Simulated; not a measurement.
**YAu**

```
Y Au
1.0
     3.55900    0.00000    0.00000
     0.00000    3.55900    0.00000
     0.00000    0.00000    3.55900
Y Au
1 1
Direct
  0.50000 0.50000 0.50000
  0.00000 0.00000 0.00000
```

Atom numbers follow the list: Y1, Au2.

The geometry is COD entry 1510318, unchecked; take it as a test cell.

No spin–orbit coupling, which matters for the heavy atoms here.

All numbers are computed: DFT, LDA, all-electron LAPW, scalar-relativistic; DFT, LDA, PAW with the program's default frozen-core files, scalar-relativistic.

For LAPW: a Γ-centred 10×10×10 k mesh, Fermi–Dirac smearing of 0.05 eV, basis error target 1 meV/atom, no spin polarisation. PAW takes a cutoff of 420 eV at this cell (files made with PBE, cores remade for this functional). The runs share mesh, smearing and spin set-up. Values come from LAPW unless marked.

```yaml
Pressure_at_this_cell: -3.44 GPa
Band_gap: "none: bands cross the Fermi level, a metal"
Density_of_states_at_the_Fermi_level_0.2_eV_bin: 1.07 states/eV per cell
Löwdin_charges_with_0.23_e_of_the_cell_spilling_out_of_the_atomic_basis_so_their_sizes_and_signs_hang_on_that_basis: Y1 -0.11, Au2 0.34 e
Bader_charges_from_the_PAW_run: Y1 +1.57, Au2 -1.57 e
Volume_per_atom: 152.1 bohr³
```

Cost: of two timed runs behind this (inputs of 2 atoms), the shorter needed 11 s of wall time and the longer 37 s, on one thread of Arm Neoverse V2. Launch command: `dft run input.yaml --threads 1 --pin off --max-ram 3072MiB --backend cpu --events-out ev --progress --plain --runs-dir out`. The hosts were shared with other jobs. The program was a development build.
